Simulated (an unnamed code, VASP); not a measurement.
## Nb (monovacancy in Nb): VASP beside the unnamed code

One calculation is typed for both programs; each brings its own data sets. How far apart do they land? The unnamed-code run is a path of several images between two structures; VASP solves one of them, and the two are compared there.

Calculated with the unnamed code; plane waves, with VASP 6.6.1 beside it; PBE.

### 1. The starting structure

The cell holds 53 atoms: 53 Nb. Its edges and angles: a = 9.925 Å, b = 9.925 Å, c = 9.925 Å, α = 90.0°, β = 90.0°, γ = 90.0°. It derives from Nb (Nb (Im-3m)). Nearest the centre at fractional (0.500, 0.500, 0.500): Nb27 at 2.72 Å, Nb28 at 2.72 Å, Nb32 at 2.72 Å, Nb52 at 2.72 Å, Nb50 at 2.72 Å, Nb46 at 2.72 Å, Nb44 at 2.72 Å, Nb34 at 2.72 Å.

### 2. The unnamed code: path of images, PBE

The unnamed code runs on its default PAW (the set named soft_2) files.

With cell and atoms fixed, the geometry can't cause a difference; cores, projectors, grids and the points listed under the comparison can.

Contents of input.yaml:

```yaml
crystal:
  lattice:
    - [9.92515262, 0.0, 0.0]
    - [0.0, 9.92515262, 0.0]
    - [0.0, 0.0, 9.92515262]
  atoms:
    - { symbol: Nb, position: [0.0, 0.0, 0.0] }
    - { symbol: Nb, position: [0.168195982, 0.168195982, 0.168195982] }
    - { symbol: Nb, position: [0.0, 0.0, 0.332733083] }
    - { symbol: Nb, position: [0.168258263, 0.168258263, 0.5] }
    - { symbol: Nb, position: [0.0, 0.0, 0.667266917] }
    - { symbol: Nb, position: [0.168195982, 0.168195982, 0.831804018] }
    - { symbol: Nb, position: [0.0, 0.332733083, 0.0] }
    - { symbol: Nb, position: [0.168258263, 0.5, 0.168258263] }
    - { symbol: Nb, position: [0.0, 0.331483006, 0.331483006] }
    - { symbol: Nb, position: [0.160496243, 0.5, 0.5] }
    - { symbol: Nb, position: [0.0, 0.331483006, 0.668516994] }
    - { symbol: Nb, position: [0.168258263, 0.5, 0.831741737] }
    - { symbol: Nb, position: [0.0, 0.667266917, 0.0] }
    - { symbol: Nb, position: [0.168195982, 0.831804018, 0.168195982] }
    - { symbol: Nb, position: [0.0, 0.668516994, 0.331483006] }
    - { symbol: Nb, position: [0.168258263, 0.831741737, 0.5] }
    - { symbol: Nb, position: [0.0, 0.668516994, 0.668516994] }
    - { symbol: Nb, position: [0.168195982, 0.831804018, 0.831804018] }
    - { symbol: Nb, position: [0.332733083, 0.0, 0.0] }
    - { symbol: Nb, position: [0.5, 0.168258263, 0.168258263] }
    - { symbol: Nb, position: [0.331483006, 0.0, 0.331483006] }
    - { symbol: Nb, position: [0.5, 0.160496243, 0.5] }
    - { symbol: Nb, position: [0.331483006, 0.0, 0.668516994] }
    - { symbol: Nb, position: [0.5, 0.168258263, 0.831741737] }
    - { symbol: Nb, position: [0.331483006, 0.331483006, 0.0] }
    - { symbol: Nb, position: [0.5, 0.5, 0.160496243] }
    - { symbol: Nb, position: [0.341619486, 0.341619486, 0.341619486] }
    - { symbol: Nb, position: [0.341619486, 0.341619486, 0.658380514] }
    - { symbol: Nb, position: [0.5, 0.5, 0.839503757] }
    - { symbol: Nb, position: [0.331483006, 0.668516994, 0.0] }
    - { symbol: Nb, position: [0.5, 0.831741737, 0.168258263] }
    - { symbol: Nb, position: [0.341619486, 0.658380514, 0.341619486] }
    - { symbol: Nb, position: [0.5, 0.839503757, 0.5] }
    - { symbol: Nb, position: [0.341619486, 0.658380514, 0.658380514] }
    - { symbol: Nb, position: [0.5, 0.831741737, 0.831741737] }
    - { symbol: Nb, position: [0.667266917, 0.0, 0.0] }
    - { symbol: Nb, position: [0.831804018, 0.168195982, 0.168195982] }
    - { symbol: Nb, position: [0.668516994, 0.0, 0.331483006] }
    - { symbol: Nb, position: [0.831741737, 0.168258263, 0.5] }
    - { symbol: Nb, position: [0.668516994, 0.0, 0.668516994] }
    - { symbol: Nb, position: [0.831804018, 0.168195982, 0.831804018] }
    - { symbol: Nb, position: [0.668516994, 0.331483006, 0.0] }
    - { symbol: Nb, position: [0.831741737, 0.5, 0.168258263] }
    - { symbol: Nb, position: [0.658380514, 0.341619486, 0.341619486] }
    - { symbol: Nb, position: [0.839503757, 0.5, 0.5] }
    - { symbol: Nb, position: [0.658380514, 0.341619486, 0.658380514] }
    - { symbol: Nb, position: [0.831741737, 0.5, 0.831741737] }
    - { symbol: Nb, position: [0.668516994, 0.668516994, 0.0] }
    - { symbol: Nb, position: [0.831804018, 0.831804018, 0.168195982] }
    - { symbol: Nb, position: [0.658380514, 0.658380514, 0.341619486] }
    - { symbol: Nb, position: [0.831741737, 0.831741737, 0.5] }
    - { symbol: Nb, position: [0.658380514, 0.658380514, 0.658380514] }
    - { symbol: Nb, position: [0.831804018, 0.831804018, 0.831804018] }
basis:
  ecutwfc: 420
  xc_grid: 2
hamiltonian:
  xc: pbe
kpoints:
  mp_grid: { grid: [3, 3, 3] }
scf:
  occupations: { method: methfessel_paxton, width: 0.1 }
  max_iter: 120
output:
  forces: true
neb:
  images: 3
  f_tol: 0.04
  climbing: true
  initial_path: idpp
  max_iterations: 40
  order_check: false
  final_atoms:
    - { symbol: Nb, position: [0.001529326, 0.001529326, 0.001529326] }
    - { symbol: Nb, position: [0.17495283, 0.17495283, 0.17495283] }
    - { symbol: Nb, position: [0.001591592, 0.001591592, 0.333333333] }
    - { symbol: Nb, position: [0.17495283, 0.17495283, 0.491713836] }
    - { symbol: Nb, position: [0.001529326, 0.001529326, 0.665137341] }
    - { symbol: Nb, position: [0.164816335, 0.164816335, 0.833333333] }
    - { symbol: Nb, position: [0.001591592, 0.333333333, 0.001591592] }
    - { symbol: Nb, position: [0.17495283, 0.491713836, 0.17495283] }
    - { symbol: Nb, position: [-0.006170436, 0.333333333, 0.333333333] }
    - { symbol: Nb, position: [0.17495283, 0.491713836, 0.491713836] }
    - { symbol: Nb, position: [0.001591592, 0.333333333, 0.665075074] }
    - { symbol: Nb, position: [0.164816335, 0.501850332, 0.833333333] }
    - { symbol: Nb, position: [0.001529326, 0.665137341, 0.001529326] }
    - { symbol: Nb, position: [0.164816335, 0.833333333, 0.164816335] }
    - { symbol: Nb, position: [0.001591592, 0.665075074, 0.333333333] }
    - { symbol: Nb, position: [0.164816335, 0.833333333, 0.501850332] }
    - { symbol: Nb, position: [0.001529326, 0.665137341, 0.665137341] }
    - { symbol: Nb, position: [0.166066396, 0.833333333, 0.833333333] }
    - { symbol: Nb, position: [0.333333333, 0.001591592, 0.001591592] }
    - { symbol: Nb, position: [0.491713836, 0.17495283, 0.17495283] }
    - { symbol: Nb, position: [0.333333333, -0.006170436, 0.333333333] }
    - { symbol: Nb, position: [0.491713836, 0.17495283, 0.491713836] }
    - { symbol: Nb, position: [0.333333333, 0.001591592, 0.665075074] }
    - { symbol: Nb, position: [0.501850332, 0.164816335, 0.833333333] }
    - { symbol: Nb, position: [0.333333333, 0.333333333, -0.006170436] }
    - { symbol: Nb, position: [0.491713836, 0.491713836, 0.17495283] }
    - { symbol: Nb, position: [0.491713836, 0.491713836, 0.491713836] }
    - { symbol: Nb, position: [0.333333333, 0.333333333, 0.672837102] }
    - { symbol: Nb, position: [0.501850332, 0.501850332, 0.833333333] }
    - { symbol: Nb, position: [0.333333333, 0.665075074, 0.001591592] }
    - { symbol: Nb, position: [0.501850332, 0.833333333, 0.164816335] }
    - { symbol: Nb, position: [0.333333333, 0.672837102, 0.333333333] }
    - { symbol: Nb, position: [0.501850332, 0.833333333, 0.501850332] }
    - { symbol: Nb, position: [0.333333333, 0.665075074, 0.665075074] }
    - { symbol: Nb, position: [0.500600271, 0.833333333, 0.833333333] }
    - { symbol: Nb, position: [0.665137341, 0.001529326, 0.001529326] }
    - { symbol: Nb, position: [0.833333333, 0.164816335, 0.164816335] }
    - { symbol: Nb, position: [0.665075074, 0.001591592, 0.333333333] }
    - { symbol: Nb, position: [0.833333333, 0.164816335, 0.501850332] }
    - { symbol: Nb, position: [0.665137341, 0.001529326, 0.665137341] }
    - { symbol: Nb, position: [0.833333333, 0.166066396, 0.833333333] }
    - { symbol: Nb, position: [0.665075074, 0.333333333, 0.001591592] }
    - { symbol: Nb, position: [0.833333333, 0.501850332, 0.164816335] }
    - { symbol: Nb, position: [0.672837102, 0.333333333, 0.333333333] }
    - { symbol: Nb, position: [0.833333333, 0.501850332, 0.501850332] }
    - { symbol: Nb, position: [0.665075074, 0.333333333, 0.665075074] }
    - { symbol: Nb, position: [0.833333333, 0.500600271, 0.833333333] }
    - { symbol: Nb, position: [0.665137341, 0.665137341, 0.001529326] }
    - { symbol: Nb, position: [0.833333333, 0.833333333, 0.166066396] }
    - { symbol: Nb, position: [0.665075074, 0.665075074, 0.333333333] }
    - { symbol: Nb, position: [0.833333333, 0.833333333, 0.500600271] }
    - { symbol: Nb, position: [0.665137341, 0.665137341, 0.665137341] }
    - { symbol: Nb, position: [0.833333333, 0.833333333, 0.833333333] }
```

Run with:

```console
> dft run input.yaml --threads 4 --pin off --max-ram 14131MiB --backend cpu --events-out ev --progress --plain --runs-dir out
```

Numbers of over 12 decimals in the logs are rounded to 6 here.

Output:

```text
Warning: neb: disabling space-group detection — the band's intermediate images generally break the endpoint symmetry, so no spatial operation reduces the k-mesh or symmetrises the density, except that a semilocal band can use its path's symmetry ahead of convergence; time reversal is kept, so that k and −k are solved as one point where they differ and the mesh holds both, and exact exchange and, on two spinor compone [...]
Engine: dft, aarch64-unknown-linux-gnu
Pseudopotentials: kind: paw
Pseudopotential: Nb, paw, valence charge 13, recommended cutoff 420 eV (normal), Nb.paw
Functional definition: PBE
  parameter kappa = 0.804
  parameter beta = 0.066725
  exchange = pbe_x(kappa = kappa, mu = beta*pi^2/3)
  correlation = pbe_c(beta = beta)
NEB image 0
Crystal: 53 atoms, lattice volume = 977.713 Å³
Basis set: ecut = 420 eV, 19213 PW (Γ), exchange–correlation on 144×144×144 points (8 copies of the dense FFT grid, shifted against one another)
Bands: 414, of which v1, the nominal top of the filled ones, is band 345 counted from 1 (344 counted from 0)
Symmetry: 1 space group operations
k-points: 14 of 27 (time reversal used)
Non-local potential: Nb, projectors of the file, l = 0: 3, l = 1: 2, l = 2: 2, l = 3: 1
PAW form: soft (Blöchl's): semilocal exchange-correlation on the pseudo side does not see the compensation charge
PAW one-centre angular grid: Nb, 590 points (default); XC on 64 Gauss nodes
Initial density: superposition of atomic densities (neutral atoms: chi_scale 0, normalization atom), corrected by the library's trained network
Initial wavefunctions: pseudopotential atomic-orbital guess
Functional: x = pbe(κ = 0.804, μ = 0.219515), c = pbe(β = 0.066725)
SCF iter   1: F=—  HF=-241268.540911 eV  |F-HF|=—  |Δ(HF+E_count)|=         —  Δρ=4.51e-3  dr2=7.83e-1  ethr=1.77e-3  ⟨swp⟩=7.3  Hψ=24963  notcnv=0
preconditioner: auto → Kerker (q_TF=auto, 2.574 Å⁻¹)  [metal: Δε(μ)=0.025 eV  Ē_g=3.395 eV  σ=0.100 eV  W_gap=0.21  n_scr=256 (ndim 8)  ℏωp=19.3 eV  f_vac=0.000  D(μ)=78.08/eV (n_scr^D=924)]
SCF iter   2: F=—  HF=-241268.486716 eV  |F-HF|=—  |Δ(HF+E_count)|=   5.42e-2  S|Δr|=    0.00e0  Δρ=2.60e-3  dr2=2.49e-1  ethr=1.14e-4  ⟨swp⟩=1.0  Hψ=6678  notcnv=0  defer=1
SCF iter   3: F=—  HF=-241268.469323 eV  |F-HF|=—  |Δ(HF+E_count)|=   1.74e-2  S|Δr|=    0.00e0  Δρ=4.99e-4  dr2=6.50e-3  ethr=3.62e-5  ⟨swp⟩=2.0  Hψ=6353  notcnv=0  defer=1
SCF iter   4: F=—  HF=-241268.468858 eV  |F-HF|=—  |Δ(HF+E_count)|=   4.65e-4  S|Δr|=    0.00e0  Δρ=2.00e-4  dr2=1.38e-3  ethr=9.43e-7  ⟨swp⟩=2.0  Hψ=6491  notcnv=0  defer=1
SCF iter   5: F=—  HF=-241268.468731 eV  |F-HF|=—  |Δ(HF+E_count)|=   1.27e-4  S|Δr|=    0.00e0  Δρ=7.63e-5  dr2=2.18e-4  ethr=2.00e-7  ⟨swp⟩=2.0  Hψ=6612  notcnv=0  defer=1
SCF iter   6: F=—  HF=-241268.468694 eV  |F-HF|=—  |Δ(HF+E_count)|=   3.66e-5  S|Δr|=    0.00e0  Δρ=2.31e-5  dr2=1.22e-5  ethr=3.16e-8  ⟨swp⟩=2.0  Hψ=6992  notcnv=0  defer=1
SCF iter   7: F=—  HF=-241268.470468 eV  |F-HF|=—  |Δ(HF+E_count)|=   1.77e-3  S|Δr|=    0.00e0  Δρ=5.55e-6  dr2=4.47e-7  ethr=1.78e-9  ⟨swp⟩=2.0  Hψ=7009  notcnv=0  defer=1
SCF iter   8: F=-241268.470468 eV  HF=-241268.470468 eV  |F-HF|=4.07e-10  |Δ(HF+E_count)|=   4.92e-8  S|Δr|=    0.00e0  Δρ=9.83e-7  dr2=1.09e-8  ethr=1.45e-11  ⟨swp⟩=4.0  Hψ=17404  notcnv=0
SCF 1 converged in 8 iterations: F = -241268.470468 eV  dr2 = 1.09e-8
  greatest PAW one-centre occupation: 0.998 electrons in one spin orbital (limit 2), on the Nb atom at site 0 (counted from 0), in its partial waves of l = 0
NSCF: frozen V_eff on 14 k-points
NEB image 4
SCF iter   1: F=—  HF=-241268.540852 eV  |F-HF|=—  |Δ(HF+E_count)|=         —  Δρ=4.51e-3  dr2=7.84e-1  ethr=1.77e-3  ⟨swp⟩=7.5  Hψ=24913  notcnv=0
SCF iter   2: F=—  HF=-241268.486721 eV  |F-HF|=—  |Δ(HF+E_count)|=   5.41e-2  S|Δr|=    0.00e0  Δρ=2.60e-3  dr2=2.49e-1  ethr=1.14e-4  ⟨swp⟩=1.0  Hψ=6678  notcnv=0  defer=3
SCF iter   3: F=—  HF=-241268.469366 eV  |F-HF|=—  |Δ(HF+E_count)|=   1.74e-2  S|Δr|=    0.00e0  Δρ=5.00e-4  dr2=6.49e-3  ethr=3.62e-5  ⟨swp⟩=2.0  Hψ=6305  notcnv=0  defer=3
SCF iter   4: F=—  HF=-241268.468884 eV  |F-HF|=—  |Δ(HF+E_count)|=   4.82e-4  S|Δr|=    0.00e0  Δρ=2.00e-4  dr2=1.38e-3  ethr=9.42e-7  ⟨swp⟩=2.0  Hψ=6487  notcnv=0  defer=3
SCF iter   5: F=—  HF=-241268.468755 eV  |F-HF|=—  |Δ(HF+E_count)|=   1.29e-4  S|Δr|=    0.00e0  Δρ=7.62e-5  dr2=2.16e-4  ethr=2.01e-7  ⟨swp⟩=2.0  Hψ=6612  notcnv=0  defer=3
[...]
this run last wrote the band of iteration 8 to <dir>; this run last wrote the band within `neb.f_tol` of iteration 7 to <dir>
--- NEB band (5 images, 8 band iterations, 159 SCF iterations) ---
  forward barrier  = 0.482991 eV
  backward barrier = 0.482991 eV
  lagrangian_above_aufbau_ev (what the smearing adds, to first order; not taken off the barriers): saddle image +0.009245 eV, end points -0.002366 and -0.002366 eV
  climbing image's point = of an order that was not read
  energies are F+E_penalty+E_count in eV, relative to image 0
  image     s (Å)  Δ vs image 0  max|band force component| (eV/Å)
      0    0.0000      0.000000                                 —
      1    0.7828      0.192759                          2.238e-2
  *   2    1.5691      0.482991                          1.437e-2
      3    2.3562      0.192640                          2.425e-2
      4    3.1388      0.000000                                 —
  climbing-image geometry (image 2):
  cell:  # Å, volume = 977.7134 Å³
    - [9.92515262, 0.0, 0.0]
    - [0.0, 9.92515262, 0.0]
    - [0.0, 0.0, 9.92515262]
  atoms:
    - { symbol: Nb, position: [0.00509032, 0.00498959, 0.00518384] }
    - { symbol: Nb, position: [0.185148, 0.185052, 0.184899] }
    - { symbol: Nb, position: [0.00600759, 0.00594624, 0.337761] }
    - { symbol: Nb, position: [0.173371, 0.173341, 0.505000] }
    - { symbol: Nb, position: [-0.00211701, -0.00213844, 0.670294] }
    - { symbol: Nb, position: [0.167167, 0.167133, 0.843458] }
    - { symbol: Nb, position: [0.00605519, 0.337877, 0.00600493] }
    - { symbol: Nb, position: [0.173426, 0.505111, 0.173258] }
    - { symbol: Nb, position: [-0.000138628, 0.337664, 0.337419] }
    - { symbol: Nb, position: [0.159178, 0.501991, 0.501719] }
    - { symbol: Nb, position: [-0.00125255, 0.329443, 0.672054] }
    - { symbol: Nb, position: [0.161286, 0.504043, 0.834643] }
    - { symbol: Nb, position: [-0.00204646, 0.670201, -0.00192336] }
    - { symbol: Nb, position: [0.167208, 0.843400, 0.167154] }
    - { symbol: Nb, position: [-0.00130011, 0.672059, 0.329326] }
    - { symbol: Nb, position: [0.161247, 0.834577, 0.503887] }
    - { symbol: Nb, position: [-0.010200, 0.666202, 0.666272] }
    - { symbol: Nb, position: [0.163065, 0.835371, 0.835481] }
    - { symbol: Nb, position: [0.337904, 0.00596382, 0.00597727] }
    - { symbol: Nb, position: [0.505170, 0.173385, 0.173236] }
    - { symbol: Nb, position: [0.337681, -0.000202051, 0.337415] }
    - { symbol: Nb, position: [0.501923, 0.159263, 0.501683] }
    - { symbol: Nb, position: [0.329390, -0.00125696, 0.672046] }
    - { symbol: Nb, position: [0.503999, 0.161290, 0.834602] }
[...]
- { symbol: Nb, position: [0.659970, 0.328253, 0.660032] }
    - { symbol: Nb, position: [0.827305, 0.495515, 0.827463] }
    - { symbol: Nb, position: [0.666088, 0.666102, -0.00996302] }
    - { symbol: Nb, position: [0.835302, 0.835245, 0.163156] }
    - { symbol: Nb, position: [0.659924, 0.659990, 0.328319] }
    - { symbol: Nb, position: [0.827232, 0.827249, 0.495531] }
    - { symbol: Nb, position: [0.648192, 0.648294, 0.648430] }
    - { symbol: Nb, position: [0.828168, 0.828126, 0.828440] }
```

The job ended after 2.3 h (4 threads of Arm Neoverse V1, shared host; peak memory 12 GiB).

Reading the cycles: dr2 is the Hartree energy of the density residual (eV), the measure of convergence; HF is the Harris–Foulkes estimate of the energy, which meets the free energy F at convergence.

(Continued in part 2 of 3.)

[Lines on the potential files, build, host, timing and source positions are cut from VASP's logs without a mark.]

[Logs are printed without paths, hosts, clocks, repeated set-up lines and the standing remarks that a program may print on its own settings, such as how far it seeks lower states.]

[Hosts, paths, dates, database ids (printed as entryN), source tags and the programs' standing remarks are cut or masked in the printed files.]

[VASP runs that did not converge can be left out without a line of their own.]
